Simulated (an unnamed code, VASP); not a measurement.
# CuO (Tenorite) in VASP and in the unnamed code

```xyz
4
Lattice="2.3447 -1.7134 0.0000 2.3447 1.7134 0.0000 -0.8606 0.0000 5.0594" Properties=species:S:1:pos:R:3 pbc="T T T"
Cu    0.7420   -0.8457    2.5297
Cu    1.1723    0.8457    0.0000
O     1.6421    0.2841    3.8133
O     2.0724   -0.2841    1.2836
```

Alike in both runs: functional LDA; k mesh 10 × 10 × 5; occupations fermi-dirac, width 0.05 eV; no spin polarisation.

|  | VASP | unnamed code |
| --- | --- | --- |
| version | VASP 6.6.1 | unnamed code |
| potentials or method | VASP PAW LDA potentials, release 64 (Cu, O), cutoff 520 eV | all-electron LAPW, scalar-relativistic |
| task | single point | band structure |

```tsv
	VASP	unnamed code	unnamed code less VASP
gap on the k mesh at the Fermi level (eV)	none	none	-
pressure (GPa)	-8.8	-9.4	-0.64
largest component of the traceless stress (GPa)	3.29	3.61	+0.321
rms of the force components (eV/Å)	0.428	0.425	-0.0034
```

Atom by atom the forces differ by 0.019 eV/Å (rms over components). A gap of «none» marks a metal or a gap that the smearing closes. The unnamed code ran all-electron here, so the differences hold the error of VASP's frozen core and of both bases.

Caveats: the run has no spin polarisation; semilocal functionals often make such compounds metallic where correlation or magnetic order opens a gap, which also shifts bond lengths.

Run times:

|  | VASP | unnamed code |
| --- | --- | --- |
| wall time | not given | 66 s |
| run on | 1 core | 2 threads |
| processor | Intel Xeon Platinum 8488C (Sapphire Rapids) | Intel Xeon Platinum 8375C (Ice Lake) |
| launch command | `mpirun -np 1 vasp_std > vasp.out` | `dft run input.yaml --threads 2 --pin off --max-ram 8192MiB --backend cpu --events-out ev --progress --plain --runs-dir out` |

Each time is that of a single run on a host shared with other jobs, which can slow it. A run may also have computed things that aren't shown. The unnamed code was a development build. These times show the scale of the cost.
